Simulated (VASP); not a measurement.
PmF3:

```
F Pm
1.0
    -1.85792    1.85792    3.25156
     1.85792   -1.85792    3.25156
     1.85792    1.85792   -3.25156
F Pm
3 1
Direct
  0.75000 0.25000 0.50000
  0.25000 0.75000 0.50000
  0.50000 0.50000 0.00000
  0.00000 0.00000 0.00000
```

The cell comes from a database or a generator and needn't be the stable form of this composition.

Base run:

| Property | Result |
| --- | --- |
| Program | VASP 6.6.1 |
| Functional | r2SCAN |
| Potentials or basis | VASP PAW PBE potentials, release 64 (F, Pm) |
| Cutoff | 520 eV |
| k mesh | 7 × 7 × 7 |
| Occupations | gaussian, width 0.05 eV |
| Spin | collinear spin, ferromagnetic start |
| Starting moments | [0.0, 0.0, 0.0, 4.0] μB |
| Hubbard terms | Pm f U = 5 eV |

Its results: band gap on the k mesh 4.78 eV, indirect (least direct gap 4.84 eV); pressure 1.6 GPa; net moment 4.00 μB per cell; site moments F -0.02, -0.01; Pm +3.93 μB.

**Question.** The run is repeated on the same cell with these changes: hubbard terms from Pm f U = 5 eV to none; further incar settings from ALGO = Normal; EDIFF = 1e-07 to ALGO = Normal; EDIFF = 1e-07; NBANDS = 30. What comes out?

**Answer.** Band gap on the k mesh 2.32 eV, indirect (least direct gap 2.34 eV); pressure 0.2 GPa; net moment 4.00 μB per cell; site moments F -0.02; Pm +3.92 μB.

Caveats: the magnetic or orbital state may not be the lowest; the PAW data sets were made with another functional, which shifts forces and pressure a little; spin-orbit coupling is left out, which moves the levels of the heavy elements; an odd mesh through Γ misses points on the zone boundary, where band edges often lie; without U or exact exchange the f levels are misplaced, which can shift volumes (some runs).

Wall-clock times with 4 atoms in the input: r2SCAN single point, 3.3 min; r2SCAN+U single point, 3.3 min. They ran on one MPI rank of Intel Xeon 6975P-C (Granite Rapids). Launch command: `mpirun -np 1 vasp_std > vasp.out`. The times give a sense of scale, and aren't a controlled comparison. The hosts were shared, so the times are rough.
